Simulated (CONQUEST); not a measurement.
The system is BP.

```
P B
1.0
     3.20885    0.00000    0.00000
     0.00000    3.20885    0.00000
     0.00000    0.00000    4.53800
P B
2 2
Direct
  0.49849 0.99955 0.75510
  0.99849 0.49955 0.25510
  0.49720 0.49063 0.49967
  0.99720 0.99063 0.99967
```

The cell isn't the ideal one: atoms moved at random, drawn with an rms of 0.05 Å.

Base run:

| Quantity | Value |
| --- | --- |
| Program | CONQUEST 1.3 |
| Functional | PBE |
| Potentials or basis | PseudoDojo NC PBE, SZ, linear scaling with L range 18 bohr, grid cutoff 120 Ha |
| Occupations | none (density matrix without k points) |
| Spin | no spin polarisation |

Its results: pressure 19.6 GPa; largest force 0.964 eV/Å.

Question: The run is repeated on the same cell with these changes: potentials or basis from PseudoDojo NC PBE, SZ, linear scaling with L range 18 bohr, grid cutoff 120 Ha to PseudoDojo NC PBE, SZ, linear scaling with L range 20 bohr, grid cutoff 120 Ha. What comes out?

Answer: Pressure 18.4 GPa; largest force 0.938 eV/Å.

Caveats: the atomic basis is small; the density matrix is cut off at a finite range, which raises the energy and shifts forces and pressure; the basis of atomic orbitals isn't converged, which shifts pressures, moduli and gaps.

Timing: of two timed runs behind this (PBE single point), the shorter needed 1.8 min of wall time and the longer 3.1 min, on one thread of Intel Xeon 6975P-C (Granite Rapids). Launch command: `OMP_NUM_THREADS=1 Conquest`. The hosts were shared, so the times are rough.
